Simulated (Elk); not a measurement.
# Turning relativity up and down in LiAg

```yaml
crystal:
  lattice:
    - [3.16800, 0.00000, 0.00000]
    - [0.00000, 3.16800, 0.00000]
    - [0.00000, 0.00000, 3.16800]
  atoms:
    - { symbol: Li, position: [0.00000, 0.00000, 0.00000] }
    - { symbol: Ag, position: [0.50000, 0.50000, 0.50000] }
```

The cell is entry 9008815 of the Crystallography Open Database, unrelaxed.

All numbers are LDA results (with spin–orbit coupling) from Elk 11.2.3 (with local patches), with a Γ-centred 10×10×10 k mesh, Fermi–Dirac smearing of 0.054 eV, R·Kmax = 7.5, lmax = 8, sphere radii Li 1.96, Ag 2.84 bohr, no spin polarisation. Methods: all-electron APW+lo with Dirac cores.

Elk's basis wasn't converged run by run.

The speed of light is multiplied by the factor in the first column at a fixed cell: 100 is the non-relativistic limit, and factors under 1 make relativity stronger than in nature. Core levels are depths below the Fermi level (valence top where gapped).

| c/c0 | Ag 3s (eV) | Ag 3p splitting (eV) | sphere electrons − Z, Ag |
| --- | --- | --- | --- |
| 0.8 | ? | ? | -0.536 |
| 0.9 | 689.0 | 38.91 | -0.545 |
| 1 | 679.3 | 30.91 | -0.550 |
| 1.15 | 669.5 | 22.91 | -0.555 |
| 100 | 641.4 | 0.00 | -0.566 |

Q: Fill in "Ag 3p splitting (eV)" for the row "0.8".

A: 50.65.

Q: Fill in "Ag 3s (eV)" for the row "0.8".

A: 703.2.

Q: How does the Ag 3p splitting scale with c?

A: From c/c0 = 0.8 to 1.15 it falls from 50.65 to 22.91 eV, a power of c^-2.19. First-order theory gives c^−2; the excess comes from higher orders in (Z/c)², which pull the p1/2 state in.

Timing: 5 timed runs behind this (inputs of 2 atoms) needed 2.1 to 2.4 min of wall time each (median 2.1 min), on one thread of Intel Xeon Platinum 8488C (Sapphire Rapids). Launch command: `OMP_NUM_THREADS=1 elk`. The hosts were shared with other jobs.
